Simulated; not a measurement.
# TmSb (Fm-3m): single point with PBE

Aim: the single point of TmSb with PBE.

Everything below comes from runs of the program. Logs are shortened: lines on timing, memory, paths and dates and some standing lists are left out, and cuts for length are marked.

## (1) Starting point

The structure is cubic, space group Fm-3m (No. 225). Conventional cell: a = 6.105 Å, b = 6.105 Å, c = 6.105 Å, α = 90.00°, β = 90.00°, γ = 90.00°. Tm (site symmetry m-3m) has 6 Sb at 3.05 Å as nearest neighbours. Sb (site symmetry m-3m) is surrounded by 6 Tm at 3.05 Å.

## (2) Single point, PBE, collinear spin, ferromagnetic start

input.yaml reads:

```yaml
crystal:
  lattice:
    - [0.0, 3.0527, 3.0527]
    - [3.0527, 0.0, 3.0527]
    - [3.0527, 3.0527, 0.0]
  atoms:
    - { symbol: Tm, position: [0.5, 0.5, 0.5], spin: 2.0 }
    - { symbol: Sb, position: [0.0, 0.0, 0.0] }
hamiltonian:
  xc: pbe
  pseudopotentials: { kind: paw }
magnetization:
  spin_polarized: true
kpoints:
  mp_grid: { grid: [8, 8, 8] }
scf:
  occupations: { method: gaussian, width: 0.012 }
output:
  forces: true
  stress: true
  eigenvalues: true
```

Potentials or basis: built-in PAW.

Started as:

```console
dft run input.yaml --threads 2 --pin off --max-ram 5632MiB --backend cpu --events-out ev --progress --plain --runs-dir out
```

Log:

```text
Warning: where this run starts from atoms, the 4f shell of Tm (site 0, from 0) starts with a moment of 1.50 μB, by Hund's first rule and in the place of the 2.00 μB that the deck gives it, the electrons of either spin spread evenly over its orbitals. The first iterations hold it so, then one of them chooses the order of the orbitals in the run's own bands; that SCF has its whole band count from the start. To start from spheres of the given moment, with no order chosen, type scf.initial_density.shell_occupations: []
Warning: RAYON_NUM_THREADS=2 ignored (pool sized by the plan → 2); use --threads N
Engine: dft, x86_64-unknown-linux-gnu
Pseudopotentials: kind: paw
Pseudopotential: Tm, paw, valence charge 23, recommended cutoff 420 eV (normal), Tm.paw
Pseudopotential: Sb, paw, valence charge 15, recommended cutoff 420 eV (normal), Sb.paw
Functional definition: PBE
  parameter kappa = 0.804
  parameter beta = 0.06672455060314922
  exchange = pbe_x(kappa = kappa, mu = beta*pi^2/3)
  correlation = pbe_c(beta = beta)
Crystal: 2 atoms, lattice volume = 56.896 Å³
Basis set: ecut = 420 eV, 1139 PW (Γ), exchange–correlation on 60×60×60 points (8 copies of the dense FFT grid, shifted against one another)
Bands: 24, of which v1, the nominal top of the filled ones, is band 19 counted from 1 (18 counted from 0)
Symmetry: 48 space group operations
Space group: Fm-3m (ITA 225), of the structure as read, at distance tolerance 3.8e-5 Å
Magnetic group: BNS 225.116 (UNI 1618), of the structure as read, at distance tolerance 3.8e-5 Å
k-points: 29 of 512
Non-local potential: Tm, projectors of the file, l = 0: 3, l = 1: 2, l = 2: 2, l = 3: 3
Non-local potential: Sb, projectors of the file, l = 0: 2, l = 1: 2, l = 2: 2, l = 3: 2
PAW form: soft (Blöchl's): semilocal exchange-correlation on the pseudo side does not see the compensation charge
PAW one-centre angular grid: Tm, 590 points (default); XC on 64 Gauss nodes
PAW one-centre angular grid: Sb, 590 points (default); XC on 64 Gauss nodes
Initial density: superposition of atomic densities (chi_scale 0.1, normalization cell, long waves kept (reshape's long-wave potential 0.00 eV rms))
Initial wavefunctions: pseudopotential atomic-orbital guess
Functional: x = pbe(κ = 0.804, μ = 0.2195149727645171), c = pbe(β = 0.06672455060314922)
SCF iter   1: F=—  HF=-19400.816714 eV  |F-HF|=—  |Δ(HF+E_count)|=         —  Δρ=4.01e-2 (↑1.98e-2 ↓4.01e-2)  dr2=2.45e0  dr2_m=1.22e-1  M=1.286 μB ∫|m|=1.306 μB  β_m=0.30  ethr=3.10e-3  ⟨swp⟩=5.7  Hψ=5968  notcnv=0
preconditioner: auto → Kerker (q_TF=auto, 2.551 Å⁻¹)  [metal: Δε(μ)=0.004 eV  Ē_g=15.917 eV  σ=0.012 eV  W_gap=0.18  n_scr=14 (ndim 8)  ℏωp=29.5 eV  f_vac=0.000  D(μ)=7.20/eV (n_scr^D=112)]
spin=Collinear: Kerker preconditioning applied to the charge; magnetization (m = ρ↑ − ρ↓) channel mixes plain (no charge-response kernel on spin).
SCF iter   2: F=—  HF=-19398.577328 eV  |F-HF|=—  |Δ(HF+E_count)|=    2.24e0  Δρ=2.06e-2 (↑1.39e-2 ↓2.06e-2)  dr2=8.67e-1  dr2_m=4.30e-2  M=1.329 μB ∫|m|=1.329 μB  β_m=0.42  ethr=3.10e-3  ⟨swp⟩=3.0  Hψ=2831  notcnv=0  defer=47
preconditioner: auto → none  [insulator: Δε(μ)=0.015 eV  Ē_g=15.636 eV  σ=0.012 eV  W_gap=0.63  n_scr=14 (ndim 8)  ℏωp=29.5 eV  f_vac=0.000  D(μ)=5.36/eV (n_scr^D=64)  ε∞_Penn≈4.6]
SCF iter   3: F=—  HF=-19397.702793 eV  |F-HF|=—  |Δ(HF+E_count)|=   8.75e-1  Δρ=8.70e-3 (↑4.69e-3 ↓8.70e-3)  dr2=8.50e-2  dr2_m=6.82e-3  M=1.357 μB ∫|m|=1.357 μB  β_m=0.43  ethr=2.28e-3  ⟨swp⟩=3.2  Hψ=3358  notcnv=0  defer=47
SCF iter   4: F=—  HF=-19397.680141 eV  |F-HF|=—  |Δ(HF+E_count)|=   2.27e-2  Δρ=3.11e-3 (↑3.11e-3 ↓2.69e-3)  dr2=9.11e-3  dr2_m=7.46e-5  M=1.381 μB ∫|m|=1.381 μB  β_m=0.62  ethr=2.24e-4  ⟨swp⟩=3.3  Hψ=3421  notcnv=0  defer=42
SCF iter   5: F=—  HF=-19397.705228 eV  |F-HF|=—  |Δ(HF+E_count)|=         —  Δρ=1.49e-2 (↑2.57e-3 ↓1.49e-2)  dr2=3.16e-2  dr2_m=3.41e-2  M=1.447 μB ∫|m|=1.452 μB  β_m=0.62  ethr=2.40e-5  ⟨swp⟩=2.9  Hψ=2911  notcnv=0  defer=44
Mixer restart at iter 5: flushing history
iteration 5: the lowest order of the open f orbitals that was found in this iteration's bands is taken; the next order that was found lies 54 meV over it there
SCF iter   6: F=—  HF=-19397.784697 eV  |F-HF|=—  |Δ(HF+E_count)|=         —  Δρ=1.77e-2 (↑2.76e-3 ↓1.77e-2)  dr2=8.61e-2  dr2_m=5.28e-2  M=1.548 μB ∫|m|=1.551 μB  β_m=0.62  ethr=2.40e-5  ⟨swp⟩=4.0  Hψ=3697  notcnv=0  defer=44
Mixer restart at iter 6: flushing history
SCF iter   7: F=—  HF=-19397.867170 eV  |F-HF|=—  |Δ(HF+E_count)|=         —  Δρ=1.10e-2 (↑7.69e-3 ↓1.10e-2)  dr2=1.69e-1  dr2_m=1.86e-3  M=1.472 μB ∫|m|=1.477 μB  β_m=0.62  ethr=2.40e-5  ⟨swp⟩=4.4  Hψ=4245  notcnv=0  defer=48
Mixer restart at iter 7: flushing history
SCF iter   8: F=—  HF=-19397.963433 eV  |F-HF|=—  |Δ(HF+E_count)|=   9.63e-2  Δρ=2.13e-2 (↑1.22e-2 ↓2.13e-2)  dr2=5.03e-1  dr2_m=1.16e-2  M=1.555 μB ∫|m|=1.560 μB  β_m=0.43  ethr=2.40e-5  ⟨swp⟩=6.0  Hψ=5636  notcnv=0  defer=50  recentre
SCF iter   9: F=—  HF=-19397.824468 eV  |F-HF|=—  |Δ(HF+E_count)|=   1.39e-1  Δρ=1.88e-3 (↑1.88e-3 ↓1.40e-3)  dr2=3.30e-3  dr2_m=4.07e-4  M=1.516 μB ∫|m|=1.520 μB  β_m=0.71  ethr=2.40e-5  ⟨swp⟩=5.6  Hψ=5210  notcnv=0  defer=54
SCF iter  10: F=—  HF=-19397.827128 eV  |F-HF|=—  |Δ(HF+E_count)|=   2.66e-3  Δρ=1.05e-3 (↑8.34e-4 ↓1.05e-3)  dr2=1.20e-3  dr2_m=1.02e-5  M=1.542 μB ∫|m|=1.546 μB  β_m=0.64  ethr=8.68e-6  ⟨swp⟩=3.1  Hψ=3434  notcnv=0  defer=57
SCF iter  11: F=—  HF=-19397.826743 eV  |F-HF|=—  |Δ(HF+E_count)|=   3.85e-4  Δρ=6.49e-4 (↑2.56e-4 ↓6.49e-4)  dr2=3.38e-4  dr2_m=2.08e-5  M=1.542 μB ∫|m|=1.546 μB  β_m=0.68  ethr=3.17e-6  ⟨swp⟩=2.6  Hψ=2737  notcnv=0  defer=57
SCF iter  12: F=—  HF=-19397.826866 eV  |F-HF|=—  |Δ(HF+E_count)|=   1.23e-4  Δρ=3.56e-4 (↑4.64e-5 ↓3.56e-4)  dr2=3.82e-5  dr2_m=2.05e-5  M=1.542 μB ∫|m|=1.546 μB  β_m=0.84  ethr=8.88e-7  ⟨swp⟩=2.2  Hψ=2477  notcnv=0  defer=57
SCF iter  13: F=—  HF=-19397.826979 eV  |F-HF|=—  |Δ(HF+E_count)|=   1.13e-4  Δρ=9.64e-5 (↑9.64e-5 ↓3.50e-5)  dr2=1.48e-6  dr2_m=2.06e-6  M=1.543 μB ∫|m|=1.547 μB  β_m=0.92  ethr=1.00e-7  ⟨swp⟩=3.0  Hψ=3233  notcnv=0  defer=57
SCF iter  14: F=—  HF=-19397.826979 eV  |F-HF|=—  |Δ(HF+E_count)|=   3.43e-7  Δρ=1.86e-5 (↑1.48e-5 ↓1.86e-5)  dr2=1.15e-7  dr2_m=1.10e-7  M=1.543 μB ∫|m|=1.547 μB  β_m=0.87  ethr=3.89e-9  ⟨swp⟩=2.1  Hψ=2436  notcnv=0  defer=57
SCF iter  15: F=—  HF=-19397.826979 eV  |F-HF|=—  |Δ(HF+E_count)|=   1.44e-7  Δρ=7.06e-6 (↑5.23e-6 ↓7.06e-6)  dr2=5.58e-8  dr2_m=1.87e-9  M=1.543 μB ∫|m|=1.547 μB  β_m=0.77  ethr=3.01e-10  ⟨swp⟩=2.4  Hψ=2671  notcnv=0  defer=57
SCF iter  16: F=—  HF=-19397.826979 eV  |F-HF|=—  |Δ(HF+E_count)|=   6.61e-8  Δρ=3.32e-6 (↑7.46e-7 ↓3.32e-6)  dr2=5.56e-9  dr2_m=1.18e-9  M=1.543 μB ∫|m|=1.547 μB  β_m=0.89  ethr=1.47e-10  ⟨swp⟩=2.0  Hψ=2479  notcnv=0  defer=57
SCF iter  17: F=-19397.826979 eV  HF=-19397.826979 eV  |F-HF|=1.49e-10  |Δ(HF+E_count)|=   1.42e-8  Δρ=4.54e-7 (↑6.01e-8 ↓4.54e-7)  dr2=8.70e-11  dr2_m=2.92e-11  M=1.543 μB ∫|m|=1.547 μB  ethr=1.46e-11  ⟨swp⟩=7.0  Hψ=6894  notcnv=0
SCF 1 converged in 17 iterations: F = -19397.826979 eV  dr2 = 8.70e-11
SCF converged after 17 iterations
Magnetization: 1.5429 μB (19.7714 up, 18.2286 down)
Absolute magnetization: 1.5434 μB (∫|ρ↑−ρ↓|, with the PAW one-centre terms)
Spin contamination: 0.0278 ħ² per cell (⟨S²⟩ above its minimum at these occupations)
Per-site moments (μB) at R_I (Å): [(1.4749684385521755, 1.25923875), (0.026368322848840855, 1.25923875)]
Free energy (F): -19397.826979 eV
Harris-Foulkes:  -19397.826979 eV  (|F-HF|=1.49e-10)
Internal energy: -19397.826182 eV  (E = F + TS)
E sigma→0 (E₀):  -19397.826581 eV
Entropy (-TS):   -0.000797 eV (-0.398 meV/atom)
Fermi energy:    11.097043 eV
--- Per-component energies (eV) ---
  E_band       = -130.858870
  E_kinetic    = 566.607932
  E_local      = -7689.711056  (includes V_loc(G=0)·N_el)
  E_nonlocal   = 1837.456672
  E_hartree    = 3288.844232
  E_xc         = -308.206791
  E_vxc        = -296.544668  (∫ρ·V_xc dr)
  E_paw        = -12129.449295  (= ΣΔE_a)
  E_vpaw       = -1126.357064  (= ΣTr[D̂ρ^β])
  E_aug_tail   = -0.000016  (compensation charges beyond the density's cutoff)
  E_ewald      = -4963.367859
  E_smearing   = -0.000797  (= −TS)
  E_closure    = 0.000000  (closes the sum)
  Σ components = -19397.826979   (vs F -19397.826979, Δ=0.00e0)
--- Forces (eV/Å), atoms counted from 1 ---
  atom   1  Tm     0.00000000     0.00000000     0.00000000
  atom   2  Sb    -0.00000000     0.00000000    -0.00000000
  max |Σ_I F_I| component: 9.27e-29 eV/Å
--- Stress (GPa, compression-positive) ---
        3.361837       0.000000       0.000000
       -0.000000       3.361837      -0.000000
       -0.000000       0.000000       3.361837
  P = ⅓ Tr σ = 3.3618 GPa (33.618 kbar)
--- Band table (eV; the first three rows and the last of 58) ---
  k-point 0 ↑: bands = ["-39.1483", "-16.5099", "-16.5099", "-16.4775", "-16.4775", "-16.4775", "-12.2700", "-12.2700", "-12.2700", "1.4786", "8.6936", "9.6180", "9.6180", "9.6180", "9.8266", "9.8266", "9.8266", "12.6851", "12.6851", "12.6851", "13.4343", "13.4343", "13.4343", "14.3563"]
  k-point 1 ↑: bands = ["-39.1480", "-16.5114", "-16.5114", "-16.4775", "-16.4771", "-16.4771", "-12.2844", "-12.2680", "-12.2680", "1.6569", "8.6964", "9.5652", "9.6243", "9.6243", "9.8202", "9.8202", "9.8269", "11.2951", "11.9057", "11.9057", "13.7476", "13.7476", "13.8199", "15.2968"]
  k-point 2 ↑: bands = ["-39.1472", "-16.5153", "-16.5153", "-16.4773", "-16.4758", "-16.4758", "-12.3188", "-12.2632", "-12.2632", "2.1474", "8.7008", "9.0386", "9.6474", "9.6474", "9.8062", "9.8062", "9.8277", "9.9944", "10.9845", "10.9845", "14.0233", "14.3480", "14.3480", "16.9386"]
  k-point 28 ↓: bands = ["-38.5080", "-16.5102", "-16.5037", "-16.4708", "-16.4708", "-16.4662", "-11.8830", "-11.8830", "-11.8477", "3.1066", "9.2903", "9.2903", "9.3000", "10.4669", "10.4669", "10.5818", "10.9728", "10.9728", "11.0003", "11.3019", "14.9179", "14.9179", "14.9713", "16.8651"]
```

Wall time 6.1 s (2 threads of AMD EPYC 9R45 (Zen 5), shared host); peak memory 0.42 GiB.

What came out:

```yaml
Free_energy: -19397.8270 eV
Pressure: 3.4 GPa
Band_gap_on_the_k_mesh: none (metal or under the smearing width)
Net_moment: 1.54 μB per cell
Absolute_moment: 1.54 μB per cell
Site_moments: Tm +1.47; Sb +0.03 μB
```

Levels at points of the mesh, in eV from the Fermi level:
Spin up:
| k point | band 16 | band 17 | band 18 | band 19 | band 20 | band 21 | band 22 | band 23 | band 24 |
| --- | --- | --- | --- | --- | --- | --- | --- | --- | --- |
| (0.00, 0.00, 0.00) | -1.27 | -1.27 | 1.59 | 1.59 | 1.59 | 2.34 | 2.34 | 2.34 | 3.26 |
| (0.00, 0.00, -0.50) | -1.31 | -1.31 | -1.27 | -1.00 | -1.00 | 4.21 | 4.53 | 4.64 | 4.64 |
| (0.00, -0.50, -0.50) | -1.32 | -1.32 | -1.31 | 0.05 | 0.05 | 0.51 | 3.12 | 4.33 | 5.52 |
Spin down:
```
             k point  band 15  band 16  band 17  band 18  band 19  band 20  band 21  band 22
  (0.00, 0.00, 0.00)    -0.37    -0.37     0.14     1.77     1.77     1.77     2.48     2.48
 (0.00, 0.00, -0.50)    -0.64    -0.60    -0.14    -0.11    -0.11     0.19     4.31     4.71
(0.00, -0.50, -0.50)    -0.30    -0.30    -0.12     0.20     0.36     0.36     0.61     3.23
```

Caveat: the magnetic or orbital state may not be the lowest; spin-orbit coupling is left out, which moves the levels of the heavy elements; without U or exact exchange the f levels are misplaced, which can close gaps and shift moments and volumes. The state reached can hang on the start; a lower one may exist.
